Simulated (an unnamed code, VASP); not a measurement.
## MgSi in VASP and in the unnamed code

Contents of INCAR:

```
SYSTEM = MgSi
ALGO = Normal ; EDIFF = 1E-7
ENCUT = 520 ; GGA = PS
ISIF = 2 ; ISMEAR = -1
LASPH = .True. ; LCHARG = .True.
LELF = .True. ; LREAL = .False.
LVHAR = .True. ; LWAVE = .False.
NBANDS = 14 ; NELM = 60
PREC = Accurate ; SIGMA = 0.05
```

File KPOINTS:

```
k-points
0
Gamma
  9 9 6
  0 0 0
```

POSCAR

```
MgSi
1.0
    5.3304010000     -1.4828100000      0.0000000000
    5.3304010000      1.4828100000      0.0000000000
   -1.6527050000      0.0000000000      4.4806280000
Si Mg
2 2
Direct
    0.3528790000      0.3470420000      0.1610810000
    0.6657800000      0.6425410000      0.8546370000
    0.0987630000      0.1128360000      0.3222740000
    0.9074310000      0.8953760000      0.6885870000
```

input.yaml

```yaml
crystal:
  lattice:
    - [5.330401, -1.48281, 0.0]
    - [5.330401, 1.48281, 0.0]
    - [-1.652705, 0.0, 4.480628]
  atoms:
    - { symbol: Si, position: [0.352879, 0.347042, 0.161081] }
    - { symbol: Si, position: [0.66578, 0.642541, 0.854637] }
    - { symbol: Mg, position: [0.098763, 0.112836, 0.322274] }
    - { symbol: Mg, position: [0.907431, 0.895376, 0.688587] }
hamiltonian:
  xc: pbesol
  pseudopotentials: { kind: paw }
kpoints:
  mp_grid: { grid: [9, 9, 6] }
scf:
  occupations: { method: fermi_dirac, width: 0.05 }
output:
  forces: true
  stress: true
  eigenvalues: true
  write_density: true
  write_potential: true
  elf: true
  volumetric_format: npy
```

Change from the starting cell: atoms moved at random, drawn with an rms of 0.05 Å.

Alike in both runs: task single point; functional PBEsol; k mesh 9 × 9 × 6; occupations fermi-dirac, width 0.05 eV; no spin polarisation.

```csv
,VASP,unnamed code
version,VASP 6.6.1,unnamed code
potentials or method,"VASP PAW PBE potentials, release 64 (Si, Mg)",unnamed-code PAW
plane-wave cutoff (eV),520,420
valence electrons in the cell,12,28
```

VASP gave:

```
gap on the k mesh at the Fermi level (eV)       : none
pressure (GPa)                                  : -0.9
largest component of the traceless stress (GPa) : 3.06
rms of the force components (eV/Å)              : 0.122
```

Q: Which values does the unnamed code return?

A: gap on the k mesh at the Fermi level (eV): none; pressure (GPa): -0.9; largest component of the traceless stress (GPa): 3.02; rms of the force components (eV/Å): 0.123.

Atom by atom the forces differ by 0.002 eV/Å (rms over components). A gap of «none» marks a metal or a gap that the smearing closes. With one functional, cell and mesh, what is left measures potentials, basis and numerics. The two sets of potentials don't hold the same shells in valence.

Caveats: the PAW data sets were made with another functional, which shifts forces and pressure a little (VASP); the PAW data sets come from PBE, with cores solved anew for the run's functional, which leaves a small shift of forces and pressure (unnamed code).

Time and hardware:

- unnamed code: 20 s of wall time on 1 thread of an Intel Xeon at 2.3 GHz, started by `dft run input.yaml --threads 1 --pin off --max-ram 3584MiB --backend cpu --events-out ev --progress --plain --runs-dir out`.

Each run was timed once on a shared host, so it is rough. A run may also have computed things that aren't shown. The unnamed code was a development build. These times show the scale of the cost.
